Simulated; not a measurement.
Ideal shear of a crystal plane in AlGaN2

Level of theory: DFT r2SCAN, scalar-relativistic, plane waves, PAW. Cutoff 500 eV, Γ-centred 7×7×2 k-points, Gaussian smearing of 0.05 eV. No spin polarisation. Energies are free energies at this smearing, counted from the undisturbed cell; pressure is positive in compression.

Reference structure (relaxed at this level; it needn't be the usual structure):

```
Al Ga N
1.0
    -3.13853    0.00000    0.00000
     0.00000   -3.13853    0.00000
     0.00000    0.00000   13.26707
Al Ga N
3 3 6
Cartesian
  -1.5693 -1.5693 1.6341
  -1.5693 -1.5693 6.0564
  -1.5693 -1.5693 10.4788
  0.0000 0.0000 3.8452
  0.0000 0.0000 8.2676
  0.0000 0.0000 12.6900
  -1.5693 0.0000 2.6914
  -1.5693 0.0000 7.1137
  -1.5693 0.0000 11.5361
  0.0000 -1.5693 0.5767
  0.0000 -1.5693 4.9991
  0.0000 -1.5693 9.4215
```

The cut lies on the cell's a–b face, a (0 0 1) plane (indices in the standard cell, whose axes needn't be the Cartesian ones shown) of area 9.85 Å², between layers 1.15 Å apart. Vector c is tilted by f times 1·a + 0·b (length 3.139 Å) with the atoms' Cartesian places fixed: one unrelaxed fault a cell. The traction is dγ/du, the slope of γ against the slip u in Å. Some rows repeat others by symmetry and weren't run.

| f | γ (mJ/m²) | traction (GPa) |
| --- | --- | --- |
| 0.0000 | 0 | 0.0 |
| 0.1000 | 349 | 22.3 |
| 0.2000 | 1392 | 43.5 |
| 0.3000 | 2974 | 54.5 |
| 0.4000 | 4564 | 42.0 |
| 0.5000 | 5289 | 0.0 |
| 0.6000 | 4564 | -42.0 |
| 0.7000 | 2974 | -54.5 |
| 0.8000 | 1392 | -43.5 |
| 0.9000 | 349 | -22.3 |

Task: Read off the first barrier and the stress needed to climb it, and compare with Frenkel's sinusoid.

Result: The first sampled maximum lies at f = 0.500, a slip of 1.57 Å, with γ ≈ 5289 mJ/m², which stands in for the unstable fault energy γ_us, and the steepest sampled slope before it is 54.5 GPa. A sinusoid γ = γ_us sin²(πu/λ) with its maximum there has λ = 3.14 Å and a largest slope πγ_us/λ = 52.9 GPa (1 mJ/m² per Å = 0.01 GPa).

Task: Is there a metastable fault on this line?

Result: Apart from points where γ returns to about zero, no local minimum shows among the samples, so at this sampling the line offers no fault for a dislocation to split on; a fault can still lie off the line.

The cut is rigid; relaxing the faces lowers these energies and usually the stresses.

Cost: 6 runs of about 3.9 core-minutes in all, on AMD EPYC 7R32 (Zen 2) (shared hosts).